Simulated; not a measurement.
# PaAs2: the cost of one run

Program: an electronic-structure code. Level of theory: reference: DFT PBE, plane waves, PAW, scalar-relativistic, no spin polarisation. These are calculated values, not measurements.

### Step 1. The structure to begin with

The structure is tetragonal, space group P4/nmm (No. 129). The conventional cell has a = 4.006 Å, b = 4.006 Å, c = 8.204 Å, α = 90.00°, β = 90.00°, γ = 90.00°. Around As (site symmetry 4mm) lie 4 Pa at 2.88 Å. Around As (site symmetry -4m2) lie 4 As at 2.83 Å and 4 Pa at 2.96 Å. Pa (site symmetry 4mm) is surrounded by 8 As at 2.88 to 2.96 Å.

As a file:

```
CELL_PARAMETERS angstrom
4.00574 0.00000 0.00000
0.00000 4.00574 0.00000
0.00000 0.00000 8.20430
ATOMIC_POSITIONS crystal
As 0.00000 0.50000 0.33000
As 0.50000 0.00000 0.67000
As 0.00000 0.00000 0.00000
As 0.50000 0.50000 0.00000
Pa 0.00000 0.50000 0.73500
Pa 0.50000 0.00000 0.26500
```

### Step 2. Reference

input.yaml reads:

```yaml
crystal:
  lattice:
    - [4.005739, 0.0, 0.0]
    - [0.0, 4.005739, 0.0]
    - [0.0, 0.0, 8.204295]
  atoms:
    - { symbol: As, position: [0.0, 0.5, 0.33] }
    - { symbol: As, position: [0.5, 0.0, 0.67] }
    - { symbol: As, position: [0.0, 0.0, 0.0] }
    - { symbol: As, position: [0.5, 0.5, 0.0] }
    - { symbol: Pa, position: [0.0, 0.5, 0.735] }
    - { symbol: Pa, position: [0.5, 0.0, 0.265] }
  symmetry: { tolerance: 0.0003 }
kpoints:
  mp_grid: { grid: [5, 5, 3], shift: [0, 0, 0] }
magnetization:
  spin_polarized: false
scf:
  occupations: { method: fermi_dirac }
hamiltonian:
  pseudopotentials: { kind: paw }
  xc: pbe
basis:
  ecutwfc: 420
output:
  forces: true
  stress: true
  eigenvalues: true
```

On the command line:

```bash
$ dft run input.yaml --threads 1 --pin off --max-ram 2560MiB --backend cpu --events-out ev --progress --plain --runs-dir out
```

**Question.** How long does this run take on 1 thread of Arm Neoverse V1, shared host, and how much memory does it need?

About 6.5 s, with a peak of 0.41 GiB.
